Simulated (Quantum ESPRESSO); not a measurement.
Ni3Se2:

```xyz
5
Lattice="3.0151 1.7408 2.4200 -3.0151 1.7408 2.4200 0.0000 -3.4815 2.4200" Properties=species:S:1:pos:R:3 pbc="T T T"
Se    0.0000    0.0000    5.4451
Se    0.0000    0.0000    1.8150
Ni   -1.5075    0.0000    3.6301
Ni    0.7538    1.3056    3.6301
Ni    0.7538   -1.3056    3.6301
```

- Program: Quantum ESPRESSO 7.5
- Task: single point
- Functional: PBE
- Potentials or basis: SSSP 1.3 efficiency PBE
- Cutoff: 748 eV
- Density cutoff: 5987 eV
- k mesh: 6 × 6 × 6
- Occupations: fermi-dirac, width 0.05 eV
- Spin: collinear spin, ferromagnetic start
- Starting moments: [0.0, 0.0, 1.0, 1.0, 1.0] μB

On this cell: pressure 1.8 GPa; largest force 0.511 eV/Å; net moment 0.00 μB per cell; band gap on the k mesh none (metal or under the smearing width).

The same run follows on a disturbed copy (atoms moved at random, drawn with an rms of 0.05 Å):

```xyz
5
Lattice="3.0151 1.7408 2.4200 -3.0151 1.7408 2.4200 0.0000 -3.4815 2.4200" Properties=species:S:1:pos:R:3 pbc="T T T"
Se   -0.0116   -0.0594    5.4467
Se    0.0232    0.0197    1.7997
Ni   -1.4908    0.0114    3.6308
Ni    0.7429    1.2996    3.5632
Ni    0.7421   -1.2975    3.6518
```

What does the disturbed cell give?

The energy (extrapolated to zero smearing) moves by +14.0 meV/atom; pressure 2.3 GPa; largest force 0.974 eV/Å; net moment 0.00 μB per cell; band gap on the k mesh none (metal or under the smearing width).

Forces in eV/Å, atoms in the order of the input:
```
Se   0.099  0.823  0.512
Se  -0.326 -0.498 -0.624
Ni  -0.386 -0.194 -0.205
Ni   0.366 -0.087  0.880
Ni   0.246 -0.045 -0.562
```

Stress tensor (GPa, compression positive):
```
 0.45 -0.76  0.13
-0.76  2.94  0.40
 0.13  0.40  3.56
```

Caveats: the cell's inner coordinates are idealised or old, which leaves forces on the atoms.

One of the runs behind this, the PBE single point (5 atoms in its input), took 12 min of wall time on 2 threads of Arm Neoverse V1. The command was `OMP_NUM_THREADS=2 pw.x -in pw.in > pw.out`. The host was shared, so the time is rough.
